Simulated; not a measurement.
# Energy ranking of Li structures

Method: DFT r2SCAN, scalar-relativistic, plane waves, PAW. Settings: cutoff 500 eV, Γ-centred meshes no coarser than 0.19 Å⁻¹ for metals and 0.3 Å⁻¹ for insulators (2π included), Gaussian smearing.

These are static lattice energies at zero pressure. Only the structures computed here compete, so a lower one can exist. For metals, differences of a few meV/atom aren't resolved. No run is spin-polarised.

| # | started from | space group | atoms | V (Å³/atom) | ΔE (meV/atom) | gap on mesh (eV) |
| --- | --- | --- | --- | --- | --- | --- |
| 1 | database cell | Fm-3m (No. 225) | 1 | 21.0 | 0 | 0.00 |
| 2 | database cell | R-3m (No. 166) | 3 | 21.0 | 1 | 0.00 |
| 3 | database cell | P6_3/mmc (No. 194) | 4 | 21.0 | 1 | 0.00 |
| 4 | database cell | P6_3/mmc (No. 194) | 2 | 21.0 | 2 | 0.00 |
| 5 | iodine type, changed | I4/mmm (No. 139) | 1 | 21.0 | 3 | 0.00 |
| 6 | database cell | Im-3m (No. 229) | 1 | 21.0 | 3 | 0.00 |
| 7 | omega type | P6/mmm (No. 191) | 3 | 21.0 | 15 | 0.00 |
| 8 | beta-tungsten (A15) type | Pm-3n (No. 223) | 8 | 21.0 | 19 | 0.00 |
| 9 | alpha-gallium type, changed | Fmmm (No. 69) | 2 | 21.1 | 40 | 0.00 |
| 10 | database cell | Pmma (No. 51) | 6 | 21.1 | 46 | 0.00 |
| 11 | simple hexagonal type | P6/mmm (No. 191) | 1 | 21.0 | 70 | 0.00 |
| 12 | beta-tin type | I4_1/amd (No. 141) | 2 | 21.0 | 76 | 0.00 |
| 13 | simple cubic type | Pm-3m (No. 221) | 1 | 21.1 | 123 | 0.00 |
| 14 | alpha-boron type, changed | R-3m (No. 166) | 12 | 24.8 | 217 | 0.00 |
| 15 | diamond type | Fd-3m (No. 227) | 2 | 26.0 | 527 | 0.00 |

The first two are tied within the noise. The first: Space group Fm-3m (No. 225), cubic, a = 4.376 Å. Around Li lie 12 Li at 3.09 Å.

```
Li
1.0
     0.00000    2.18820    2.18820
     2.18820    0.00000    2.18820
     2.18820    2.18820    0.00000
Li
1
Cartesian
  0.0000 0.0000 0.0000
```

The second: Space group R-3m (No. 166), trigonal, a = 3.096 Å, c = 22.776 Å. Li on Wyckoff site a (1 atom of the primitive cell) is coordinated by 12 Li at 3.10 Å; Li on Wyckoff site c (2 atoms of the primitive cell) has 12 Li at 3.10 Å.

Run times: 28 of the runs behind this (r2SCAN cell relaxation) took 1 s to 8.7 min of wall time each (median 34 s), on 1 to 4 threads of various AMD EPYC, Arm Neoverse and Intel Xeon processors (where recorded). Some hosts were shared with other jobs. The program was a development build.
